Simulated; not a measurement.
CuS, one structure, two calculations

Cell: a COD entry, ions relaxed with PBE at fixed cell.

```cif
data_CuS
_symmetry_space_group_name_H-M 'Cmcm'
_symmetry_Int_Tables_number 63
_cell_length_a 3.7630
_cell_length_b 6.5680
_cell_length_c 16.2250
_cell_angle_alpha 90.000
_cell_angle_beta 90.000
_cell_angle_gamma 90.000
loop_
_atom_site_label
_atom_site_type_symbol
_atom_site_symmetry_multiplicity
_atom_site_Wyckoff_symbol
_atom_site_fract_x
_atom_site_fract_y
_atom_site_fract_z
Cu1 Cu 4 c 0.5000 0.8936 0.2500
Cu3 Cu 8 f 0.5000 0.8430 0.6082
S7 S 4 c 0.5000 0.7755 0.7500
S9 S 8 f 0.5000 0.5081 0.5650
```

One atom of each set is listed; the run and its k-mesh use a cell of 12 atoms with edges of 3.78, 3.78, 16.23 Å.

First run. Level of theory: DFT, PBE, plane waves and PAW, scalar-relativistic, collinear spin, 420 eV cutoff, Γ-centred 14×14×3 k-points, Fermi–Dirac smearing 0.05 eV. Start moments as typed (μB): 1 on each Cu, none on the rest.

```
site  V_zz (10²¹ V/m²)     η
 Cu1              4.24  0.21
 Cu3              0.77  0.43
  S7             -0.94  0.64
  S9             19.30  0.05
```

Second run. The same atoms and settings, except that the functional is r2SCAN and the cutoff is 500 eV.

(1) What does the second run give?

Answers

(1) 

```tsv
site	V_zz	η	change of V_zz
Cu1	5.40	0.13	+1.16
Cu3	0.92	0.41	+0.15
S7	-0.70	0.17	+0.24
S9	19.98	0.05	+0.68
```

The largest change of V_zz is on Cu1, from 4.24 to 5.40. In per cent, |V_zz| changes by +28 on Cu, +4 on S (all sites that start above 2). Where |V_zz| stays above 0.1, η moves most on S7, from 0.64 to 0.17.

The run finds no gap above 0.1 eV (a metal, or nearly one), so the gradients can move by 10 % or more with the k-mesh. The start moments die out, and the run ends without spin.
For the second run: The program didn't check the stability of this electronic state in full, so a lower one may lie near.

Run times: of two timed runs behind this (inputs of 12 atoms), the shorter took 2.6 min of wall time and the longer 5 min, on 4 threads of Intel Xeon 6975P-C (Granite Rapids). Launch command: `dft run input.yaml --threads 4 --pin off --max-ram 8192MiB --backend cpu --events-out ev --progress --plain --runs-dir out`. The hosts were shared with other jobs. The program was a development build.
